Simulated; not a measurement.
A crystal relaxed with r2SCAN has space group Pm-3m (No. 221) and a = 4.291 Å.

```csv
atom,site,x,y,z
K,1a,0.0000,0.0000,0.0000
Xx,1b,0.5000,0.5000,0.5000
```

With r2SCAN the valence top lies at M and the conduction bottom at Γ, 4.04 eV higher; the smallest vertical gap, at Γ, is 4.41 eV. With HSE06 the valence top lies at M and the conduction bottom at Γ, 4.31 eV higher; the smallest vertical gap, at Γ, is 4.70 eV. Meshes: r2SCAN 6×6×6, HSE06 4×4×4. r2SCAN's ε∞ is 3.1 in all directions.

Problem. Which element is Xx?
A. I
B. Cl
C. H
D. Br

Solution. A. Xx is I: a 2-atom cell of KI (Pm-3m) from a materials database. K has 8 I at 3.72 Å; I has 8 K at 3.72 Å.

No spin polarisation and no zero-point or thermal motion.

No spin-orbit coupling is included; it can move band edges with weight on the heavy atoms by tenths of an eV.

The meshes of the hybrids are coarse, so their gaps aren't converged to the digits shown.

Timing: 8 timed runs behind this (inputs of 2 atoms) took 0.89 to 20 s of wall time each (median 2.4 s), on 2 threads of AMD EPYC 9R45 (Zen 5). Among them: r2SCAN single point, 1.3 s; HSE06 single point, 17 s. This isn't a like-for-like benchmark. The hosts were shared, and the program was a development build.
